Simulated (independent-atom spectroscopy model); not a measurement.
# Li₃Sb: electron-excited X-ray lines

Material: Li₃Sb, density 2.978 g/cm³ (from a cell in the Crystallography Open Database). Line intensities are computed for a thin foil, without absorption or detector efficiency. Only a fixed set of main lines is modelled (Kα, Kβ; from Sc Lℓ, Lη, Lα, Lβ1-4,6,15, Lγ1-3; from Gd Mα and Mβ, which are rough), and Siegbahn partners within 80 eV are merged at their weighted mean. Lines under 0.5 % are left out.

Input settings:

```yaml
task: "edx"
elements: ["Li", "Sb"]
counts: [3, 1]
density: 2.978   # g/cm^3
beam_energy: 60.0   # keV
range_end: 40   # keV
```

Conditions: 60 keV beam, spectrum up to 40 keV.

```tsv
energy (keV)	assignment	relative intensity
3.188	Sb Lℓ	3.8
3.437	Sb Lη	1.2
3.604	Sb Lα1,2	100.0
3.844	Sb Lβ1	43.3
3.915	Sb Lβ3,4	16.5
3.980	Sb Lβ6	0.78
4.101	Sb Lβ2,15	12.6
4.349	Sb Lγ1	5.6
4.600	Sb Lγ2,3	3.3
26.111	Sb Kα2	3.6
26.359	Sb Kα1	6.7
29.710	Sb Kβ1,3	1.9
```

No peak is listed for Li: its lines are not excited, lie outside the range or fall under the cut.
